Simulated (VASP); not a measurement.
# HgTe (I-4m2) in VASP: further runs, part 4 of 4

VASP 6.6.1. Earlier steps stand in the parts before.

## 18. Single point, PBEsol (atoms moved at random, drawn with an rms of 0.05 Å)

INCAR

```
ALGO = Normal
EDIFF = 1E-7
ENCUT = 520
GGA = PS
ISIF = 2
ISMEAR = -1
LASPH = True
LCHARG = False
LREAL = False
LWAVE = False
NBANDS = 16
NELM = 60
PREC = Accurate
SIGMA = 0.05
```

KPOINTS

```
k-points
0
Gamma
  10 10 10
```

POSCAR

```
HgTe
1.0
   -3.0456030000      3.0456030000      1.5594100000
    3.0456030000     -3.0456030000      1.5594100000
    3.0456030000      3.0456030000     -1.5594100000
Hg Te
1 1
Direct
    0.7586440000      0.2543250000      0.5043020000
   -0.0049470000     -0.0030370000     -0.0017520000
```

Potentials or basis: VASP PAW PBE potentials, release 64 (Hg, Te).

On the command line:

```
$ cat potpaw_PBE.64/Hg/POTCAR potpaw_PBE.64/Te/POTCAR > POTCAR
$ mpirun -np 1 vasp_std > vasp.out
```

OUTCAR:

```text
EDIFF = 1E-7
   ENCUT = 520
   GGA = PS
   ISIF = 2
   ISMEAR = -1
   LASPH = True
   LREAL = False
   NELM = 60
   PREC = Accurate

 ion  position               nearest neighbor table
   1  0.759  0.254  0.504-   2 3.11   2 3.14   2 3.14   2 3.19
   2  0.995  0.997  0.998-   1 3.11   1 3.14   1 3.14   1 3.19

  LATTYP: Found a body centered tetragonal cell.
 ALAT       =     6.0912060000
 C/A-ratio  =     0.5120201156

  Lattice vectors:

[... 641 lines left out ...]

 [... further k-points ...]

------------------------ aborting loop because EDIFF is reached ----------------------------------------

  FORCE on cell =-STRESS in cart. coord.  units (eV):
  Direction    XX          YY          ZZ          XY          YZ          ZX
  --------------------------------------------------------------------------------------
  -------------------------------------------------------------------------------------
  Total       -1.6884572     -1.6469338     -0.1265556      0.0000197     -0.0033491     -0.0000580
  in kB      -46.7556129    -45.6057753     -3.5044923      0.0005457     -0.0927422     -0.0016062
  external PRESSURE =     -31.9552935 kB  Pullay stress =       0.0000000 kB

 VOLUME and BASIS-vectors are now :
 -----------------------------------------------------------------------------
  energy-cutoff  :      520.00
  volume of cell :       57.86
      direct lattice vectors                 reciprocal lattice vectors
    -3.045603000  3.045603000  1.559410000     0.000000000  0.164171102  0.320634086
     3.045603000 -3.045603000  1.559410000     0.164171102  0.000000000  0.320634086
     3.045603000  3.045603000 -1.559410000     0.164171102  0.164171102  0.000000000

 POSITION                                       TOTAL-FORCE (eV/Angst)
 -----------------------------------------------------------------------------------
     -0.00005      3.07186      0.79322         0.000607     -0.040028     -0.002829
      3.04608      3.03445      1.54969        -0.000607      0.040028      0.002829
 -----------------------------------------------------------------------------------
    total drift:                               -0.000000     -0.000140      0.000012

  FREE ENERGIE OF THE ION-ELECTRON SYSTEM (eV)
  ---------------------------------------------------
  free  energy   TOTEN  =        -4.0463256998 eV

  energy  without entropy=       -4.0361379196  energy(sigma->0) =       -4.04123181
```

OSZICAR:

```text
N       E                     dE             d eps       ncg     rms          rms(c)
DAV:   1     0.973870650317E+02    0.97387E+02   -0.78535E+03 16144   0.972E+02
DAV:   2    -0.126211107770E+01   -0.98649E+02   -0.91352E+02 19192   0.227E+02
DAV:   3    -0.421682755357E+01   -0.29547E+01   -0.29458E+01 19776   0.393E+01
DAV:   4    -0.422969859833E+01   -0.12871E-01   -0.12870E-01 20064   0.281E+00
DAV:   5    -0.422985239407E+01   -0.15380E-03   -0.15380E-03 20584   0.313E-01    0.750E+00
DAV:   6    -0.405180779481E+01    0.17804E+00   -0.37715E-01 18864   0.758E+00    0.518E+00
DAV:   7    -0.404767167643E+01    0.41361E-02   -0.39419E-02 18896   0.142E+00    0.195E+00
DAV:   8    -0.404635914536E+01    0.13125E-02   -0.36051E-03 18576   0.628E-01    0.268E-01
DAV:   9    -0.404631171991E+01    0.47425E-04   -0.30025E-04 21080   0.169E-01    0.694E-02
DAV:  10    -0.404632191679E+01   -0.10197E-04   -0.23724E-05 19000   0.440E-02    0.373E-02
DAV:  11    -0.404632564974E+01   -0.37330E-05   -0.55331E-06 20528   0.189E-02    0.336E-03
DAV:  12    -0.404632569981E+01   -0.50070E-07   -0.30393E-07 19104   0.379E-03
   1 F= -.40463257E+01 E0= -.40412318E+01  d E =-.101878E-01
```

stdout:

```text
POSCAR found type information on POSCAR HgTe
 POSCAR found :  2 types and       2 ions
 scaLAPACK will be used
 -----------------------------------------------------------------------------
|                                                                             |
|                                                                             |
|     You enforced a specific xc type in the INCAR file but a different       |
|     I HOPE YOU KNOW WHAT YOU ARE DOING!                                     |
|                                                                             |
 -----------------------------------------------------------------------------

 LDA part: xc-table for (Slater+PW92), standard interpolation
 POSCAR, INCAR and KPOINTS ok, starting setup
 FFT: planning ... GRIDC
 FFT: planning ... GRID_SOFT
 FFT: planning ... GRID
 WAVECAR not read
 entering main loop
```

Wall time 2.5 min (1 thread of Intel Xeon 6975P-C (Granite Rapids), shared host); peak memory 0.58 GiB.

What came out:

```yaml
Free_energy: -4.0463 eV
Pressure: -3.2 GPa
Largest_force: 0.040 eV/Å
Band_gap_on_the_k_mesh: none (metal or under the smearing width)
```

Forces on the atoms (eV/Å):
```
Hg   0.001 -0.040 -0.003
Te  -0.001  0.040  0.003
```

Caveat: the PAW data sets were made with another functional, which shifts forces and pressure a little. Spin-orbit coupling is left out, which matters for the levels of Hg, Te.

## 19. Equation of state, PBEsol

Potentials or basis: VASP PAW PBE potentials, release 64 (Hg, Te).

This step only gathers the single runs of the series.

What came out:

```yaml
Equilibrium_volume: "26.94 Å³/atom (rough: see the caveat)"
Bulk_modulus_at_fixed_shape_and_positions: 54 GPa (rough)
```

Energy against volume, from the lowest point:
| volume (Å³/atom) | energy (meV/atom) |
| --- | --- |
| 27.193 | 0.00 |
| 27.772 | 3.68 |
| 28.351 | 10.79 |
| 28.929 | 20.89 |
| 29.508 | 33.60 |
| 30.086 | 48.58 |
| 30.665 | 65.52 |

Caveat: the minimum lies near or beyond the end of the volumes run; the cell was scaled at fixed shape and fractional positions, which overstates the stiffness of a crystal with free parameters, most of all of layers and chains; the PAW data sets were made with another functional, which shifts forces and pressure a little.

## 20. The runs side by side

| task | level | cell | ladder | gap on the mesh (eV) | pressure (GPa) | largest force (eV/Å) |
| --- | --- | --- | --- | --- | --- | --- |
| single point | PBE | as given | - | none | 0.0 | - |
| single point | PBE | atoms moved at random, drawn with an rms of 0.05 Å | - | none | 0.1 | 0.05 |
| equation of state | PBE | as given | - | - | - | - |
| single point | PBEsol | as given | free | none | -3.2 | - |
| single point | PBEsol | atoms moved at random, drawn with an rms of 0.05 Å | free | none | -3.2 | 0.04 |
| equation of state | PBEsol | as given | free | - | - | - |

Alike in all rows: potentials or basis VASP PAW PBE potentials, release 64 (Hg, Te); no spin polarisation; k mesh 10 × 10 × 10; cutoff (eV) 520; smearing fermi-dirac 0.05 eV.

Caveats: the PAW data sets were made with another functional, which shifts forces and pressure a little (some runs); the cell was scaled at fixed shape and fractional positions, which overstates the stiffness of a crystal with free parameters, most of all of layers and chains (some runs); the minimum lies near or beyond the end of the volumes run (some runs).

Total energies depend on the potentials used, so only differences within one code and one set of settings carry meaning.
